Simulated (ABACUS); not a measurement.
ReSe2:

```
Re Se
1.0
     6.60650    0.00000    0.00000
    -3.25054    5.88107    0.00000
    -1.73319   -1.20207    6.38798
Re Se
4 8
Direct
  0.25260 0.69730 0.50570
  0.74740 0.30270 0.49430
  0.69620 0.69800 0.50630
  0.30380 0.30200 0.49370
  0.01070 0.87790 0.29110
  0.98930 0.12210 0.70890
  0.01700 0.63800 0.77800
  0.98300 0.36200 0.22200
  0.51250 0.64000 0.77720
  0.48750 0.36000 0.22280
  0.51070 0.87790 0.29110
  0.48930 0.12210 0.70890
```

- Program: ABACUS 3.10.1
- Task: single point
- Functional: PBE
- Potentials or basis: PseudoDojo NC SR 0.4.1 PBE standard
- Cutoff: 1184 eV
- Density cutoff: 4735 eV
- Basis: plane waves
- k mesh: 5 × 5 × 4
- Occupations: fermi-dirac, width 0.05 eV
- Spin: no spin polarisation

On this cell: pressure 7.4 GPa; largest force 2.983 eV/Å; band gap on the k mesh 0.72 eV, indirect (least direct gap 0.89 eV).

The same run follows on a disturbed copy (atoms moved at random, drawn with an rms of 0.05 Å):

```
CELL_PARAMETERS angstrom
6.60650 0.00000 0.00000
-3.25054 5.88107 0.00000
-1.73319 -1.20207 6.38798
ATOMIC_POSITIONS crystal
Re 0.24824 0.69287 0.50503
Re 0.75335 0.30344 0.49007
Re 0.69173 0.69096 0.50401
Re 0.30359 0.29688 0.48793
Se 0.02137 0.88677 0.29351
Se 0.99010 0.12521 0.71191
Se 0.01128 0.64007 0.78121
Se 0.98856 0.37301 0.22836
Se 0.51404 0.64491 0.77812
Se 0.47360 0.35822 0.22256
Se 0.50541 0.87565 0.28928
Se 0.48493 0.11496 0.70047
```

Question: What does the disturbed cell give?

Answer: The energy moves by +26.0 meV/atom; pressure 8.4 GPa; largest force 3.958 eV/Å; band gap on the k mesh 0.73 eV, indirect (least direct gap 0.86 eV).

Forces on the atoms (eV/Å):
```
Re  -1.093 -0.096 -0.039
Re  -0.106  0.826  1.013
Re   1.387  2.129  0.309
Re  -2.731 -0.582  2.226
Se  -0.357 -1.404 -0.116
Se   0.088  0.248 -0.737
Se   0.033  0.317 -1.162
Se   0.253 -1.383 -0.595
Se   0.752 -1.442  2.345
Se   1.112  1.116 -3.631
Se   0.079  1.346 -1.580
Se   0.584 -1.077  1.967
```

Stress tensor (GPa, compression positive):
```
 5.85 -0.70  0.37
-0.70  8.40 -1.83
 0.37 -1.83 10.85
```

Caveats: spin-orbit coupling is left out, which moves the levels of the heavy elements; an odd mesh through Γ misses points on the zone boundary, where band edges often lie; forces of over 1 eV/Å show positions far from the minimum, so gaps and moduli don't describe the material at rest (some runs).

Timing: two timed runs behind this (PBE single point; inputs of 12 atoms) took 13 min of wall time each, on 4 MPI ranks of Intel Xeon 6975P-C (Granite Rapids). Launch command: `OMP_NUM_THREADS=1 mpirun -np 4 abacus > log`. The hosts were shared with other jobs, which can slow a run.
